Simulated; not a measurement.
# TaSe2: how well frozen cores do

Does the method matter for TaSe2? The same cell, functional and mesh are run with LAPW, all electrons, PAW on the default files and all-electron PAW on datasets made for the crystal.

Program: an electronic-structure code. Level of theory: DFT r²SCAN, scalar-relativistic. These are calculated values, not measurements.

## Step 1: Starting point

Symmetry: P-3m1, No. 164, trigonal system. Conventional cell: a = 3.510 Å, b = 3.510 Å, c = 6.600 Å, α = 90.00°, β = 90.00°, γ = 120.00°. Ta (site symmetry -3m) has 6 Se at 2.60 Å as nearest neighbours. Se (site symmetry 3m) is surrounded by 3 Ta at 2.60 Å.

As a file:

```
CELL_PARAMETERS angstrom
3.50985 0.00000 0.00000
-1.75492 3.03962 0.00000
0.00000 0.00000 6.59960
ATOMIC_POSITIONS crystal
Ta 0.00000 0.00000 0.00000
Se 0.66667 0.33333 0.75339
Se 0.33333 0.66667 0.24661
```

Structure from a Materials Project entry, not relaxed further.

Atoms are numbered in the order of the input: Ta1, Se2, Se3.

## Step 2: LAPW, all electrons

The input, input.yaml:

```yaml
crystal:
  lattice:
    - [3.5098476785, 0.0, 0.0]
    - [-1.7549238393, 3.039617253, 0.0]
    - [0.0, 0.0, 6.59959885]
  atoms:
    - { symbol: Ta, position: [0.0, 0.0, 0.0] }
    - { symbol: Se, position: [0.6666666667, 0.3333333333, 0.75339273] }
    - { symbol: Se, position: [0.3333333333, 0.6666666667, 0.24660727] }
kpoints:
  mp_grid: { grid: [11, 11, 5] }
  band_path:
    path:
      - [0.0, 0.0, 0.0]
      - [0.5, 0.0, 0.0]
      - [0.3333333333, 0.3333333333, 0.0]
      - [0.0, 0.0, 0.0]
      - [0.0, 0.0, 0.5]
      - [0.5, 0.0, 0.5]
      - [0.3333333333, 0.3333333333, 0.5]
      - [0.0, 0.0, 0.5]
      - [0.5, 0.0, 0.5]
    npoints: 14
scf:
  occupations: { method: fermi_dirac, width: 0.05 }
hamiltonian:
  xc: r2scan
  pseudopotentials: { kind: all_electron, lapw: { basis_error: 0.001 } }
output:
  forces: true
  stress: true
  eigenvalues: true
  populations: true
  dos: { projected: true, de: 0.2, e_range: [-14, 8] }
```

On the command line:

```bash
$ dft run input.yaml --threads 1 --pin off --max-ram 4096MiB --backend cpu --events-out ev --progress --plain --runs-dir out
```

## Step 3: PAW on the default files

Edit input.yaml of step 2 so:

```diff
@@ -27,3 +27,3 @@
   xc: r2scan
-  pseudopotentials: { kind: all_electron, lapw: { basis_error: 0.001 } }
+  pseudopotentials: { kind: paw }
 output:
@@ -32,3 +32,9 @@
   eigenvalues: true
+  efg: { contact_densities: true }
   populations: true
+  bader: true
   dos: { projected: true, de: 0.2, e_range: [-14, 8] }
+  write_density: true
+  write_potential: true
+  elf: true
+  volumetric_format: npy
```

## Step 4: All-electron PAW on datasets made for the crystal

Edit input.yaml of step 3 so:

```diff
@@ -22,3 +22,3 @@
       - [0.5, 0.0, 0.5]
-    npoints: 14
+    npoints: 8
 scf:
@@ -27,3 +27,3 @@
   xc: r2scan
-  pseudopotentials: { kind: paw }
+  pseudopotentials: { kind: all_electron, datasets: crystal }
 output:
@@ -33,8 +33 @@
   efg: { contact_densities: true }
-  populations: true
-  bader: true
-  dos: { projected: true, de: 0.2, e_range: [-14, 8] }
-  write_density: true
-  write_potential: true
-  elf: true
-  volumetric_format: npy
```

(Steps that only read results are left out.)

What does the calculation give? Wanted: pressure; gap; largest force; Bader charges; highest ELF.

As calculated:

| quantity | value |
| --- | --- |
| pressure | LAPW -0.12, PAW -0.17, crystal datasets -0.12 GPa |
| gap (LAPW) | none |
| largest force | LAPW 0.009, PAW 0.014, crystal datasets 0.008 eV/Å |
| Bader charges (PAW) | Ta1 +1.73, Se2 -0.87 e |
| highest ELF (PAW) | 0.88, 0.97 Å from Se |

In words: The pressure is within half a GPa of zero, so the volume is close to equilibrium at this level. With 91 electrons in the bands of a cell, and no spin, a band must be partly filled: it is a metal at this level. Within 0.3 eV of the Fermi level the largest projected share is Ta 5d (76 %). The projection holds only the free atom's occupied shells (Ta 6s, Ta 5d, Se 4s, Se 4p in this range). The field gradient at Ta1, the largest by crystal datasets, is -17.60 by PAW and -16.96 by crystal datasets (10²¹ V/m²), within 5 %. Spin–orbit coupling is left out, which moves gradients at and beside heavy atoms by some per cent and at worst by a factor of two. In pressure, PAW differs from LAPW by -0.05 GPa. Spin-orbit coupling is left out, though the cell holds Ta; in elements this heavy it can shift bands and gaps by tenths of an eV.

Cost: 3 timed runs behind this (inputs of 3 atoms) took 77 s to 2.2 min of wall time each, on one thread of Intel Xeon Platinum 8259CL (Skylake/Cascade Lake). The hosts were shared, so the times are rough. The program was a development build.
